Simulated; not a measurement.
CaF3:

```
Ca F
1.0
    -1.89941    1.89941    3.22268
     1.89941   -1.89941    3.22268
     1.89941    1.89941   -3.22268
Ca F
1 3
Direct
  0.00000 0.00000 0.00000
  0.50000 0.50000 0.00000
  0.25000 0.75000 0.50000
  0.75000 0.25000 0.50000
```

The cell comes from a database or a generator and needn't be the stable form of this composition.

Base run:

- Program: an electronic-structure code
- Functional: LDA
- Potentials or basis: all-electron LAPW, scalar-relativistic
- Cutoff: 221 eV
- Density cutoff: 883 eV
- Basis error allowed: 0.002 eV/atom
- k mesh: 10 × 10 × 10
- Occupations: fermi-dirac, width 0.05 eV
- Spin: no spin polarisation

Its results: pressure -9.0 GPa.

Problem. The run is repeated on the same cell with these changes: functional from LDA to PBEsol. What comes out?

Solution. Pressure -3.6 GPa.

PBEsol binds less tightly than LDA, so the same cell stands under more pressure.

Caveats: an odd number of electrons without spin polarisation forces a metal; a magnetic or distorted state may lie lower.

Not every run made on this cell is shown here.

Wall times with 4 atoms in the input: LDA band structure, 18 s; PBEsol band structure, 22 s. They ran on 2 threads of Arm Neoverse V2. The times give a sense of scale, and aren't a controlled comparison. The hosts were shared, so the times are rough. The program was a development build.
